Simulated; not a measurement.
# NaTiS2: one input, then a changed one

The cell comes from COD entry 1538532, which wasn't checked; take it as a given geometry.

First run: DFT, PBE, all-electron LAPW, scalar-relativistic.

Command: `dft run input.yaml --threads 1 --pin off --max-ram 3072MiB --backend cpu --events-out ev --progress --plain --runs-dir out` The run took 2.2 min on 1 thread of Arm Neoverse V1, on a shared host.

```yaml
crystal:
  lattice:
    - [1.7344995398, 1.0014137762, 6.86]
    - [-1.7344995398, 1.0014137762, 6.86]
    - [0.0, -2.0028275524, 6.86]
  atoms:
    - { symbol: Na, position: [0.5, 0.5, 0.5] }
    - { symbol: Ti, position: [0.0, 0.0, 0.0] }
    - { symbol: S, position: [0.274, 0.274, 0.274] }
    - { symbol: S, position: [0.726, 0.726, 0.726] }
kpoints:
  mp_grid: { grid: [11, 11, 11] }
  band_path:
    path:
      - [0.0, 0.0, 0.0]
      - [0.5, 0.5, 0.5]
      - [0.8191268158, 0.1808731842, 0.5]
      - [0.5, -0.1808731842, 0.1808731842]
      - [0.5, 0.0, 0.0]
      - [0.0, 0.0, 0.0]
      - [0.3404365921, -0.3404365921, 0.0]
      - [0.6595634079, 0.0, 0.3404365921]
      - [0.5, 0.0, 0.5]
    npoints: 14
scf:
  occupations: { method: fermi_dirac, width: 0.08 }
hamiltonian:
  xc: pbe
  pseudopotentials: { kind: all_electron, lapw: { basis_error: 0.001 } }
output:
  forces: true
  stress: true
  eigenvalues: true
  populations: true
  dos: { projected: true, de: 0.2, e_range: [-14, 8] }
```

Result: converged; pressure 11.88 GPa; largest force 3.297 eV/Å; 12 SCF iterations.

Spin polarisation is left out, and whether a magnetic state lies lower isn't shown here.

A second run of a changed input logged this at its end:

```
        0.000000      35.236883      -0.000000
        0.000000      -0.000000      23.672746
  P = ⅓ Tr σ = 31.3822 GPa (313.822 kbar)
--- Band table (eV; the first three rows and the last of 146) ---
  k-point 0: bands = ["-195.9180", "-195.9173", "-140.6730", "-140.6730", "-140.6729", "-140.6729", "-140.6702", "-140.6690", "-48.4939", "-42.9473", "-24.9599", "-24.7263", "-24.7263", "-14.8628", "-14.8628", "-14.8438", "-5.5362", "-3.6331", "3.8892", "4.4693", "4.4693", "7.1967", "8.2229", "8.2229", "11.4511", "12.0672", "12.0672", "14.0480", "15.9436", "17.2565"]
  k-point 1: bands = ["-195.9183", "-195.9173", "-140.6731", "-140.6730", "-140.6728", "-140.6728", "-140.6702", "-140.6691", "-48.4940", "-42.9470", "-24.9577", "-24.7371", "-24.7288", "-14.8676", "-14.8639", "-14.8428", "-5.4362", "-3.6424", "3.9818", "4.3354", "4.4973", "7.4065", "7.7201", "8.0793", "11.4801", "11.7489", "12.0269", "14.6508", "16.2380", "16.7004"]
  k-point 2: bands = ["-195.9190", "-195.9175", "-140.6731", "-140.6730", "-140.6727", "-140.6726", "-140.6701", "-140.6693", "-48.4935", "-42.9464", "-24.9520", "-24.7664", "-24.7353", "-14.8804", "-14.8668", "-14.8400", "-5.1526", "-3.6678", "4.0726", "4.2647", "4.5805", "6.6028", "7.7080", "7.7256", "10.8590", "11.9342", "12.2057", "15.2480", "15.6786", "16.9463"]
  k-point 145: bands = ["-195.9183", "-195.9175", "-140.6731", "-140.6730", "-140.6728", "-140.6728", "-140.6702", "-140.6690", "-48.4949", "-42.9481", "-24.9577", "-24.7371", "-24.7288", "-14.8676", "-14.8639", "-14.8426", "-5.3976", "-3.7214", "4.2434", "4.5015", "4.6370", "6.3927", "7.7341", "8.0570", "11.6140", "12.0607", "12.3999", "14.9607", "15.7527", "16.9353"]
Occupation matrices written to <dir>
--- Löwdin populations: 4 sites ---
  site symbol       q [e]
     0     Na     10.4507
     1     Ti     20.8517
     2      S     16.7452
     3      S     16.7452
  spilling = 0.003188 (of n_electrons = 65.000000)
```

What was wrong with the input?

An enormous or negative U, by this change (others could give a like log):
```diff
@@ -25,7 +25,9 @@
 scf:
   occupations: { method: fermi_dirac, width: 0.08 }
+  max_iter: 75
 hamiltonian:
   xc: pbe
   pseudopotentials: { kind: all_electron, lapw: { basis_error: 0.001 } }
+  hubbard: { sites: [{ species: Ti, l: d, u_eff: 20.0 }] }
 output:
   forces: true
@@ -33,4 +35,3 @@
   eigenvalues: true
   populations: true
-  dos: { projected: true, de: 0.2, e_range: [-14, 8] }
```
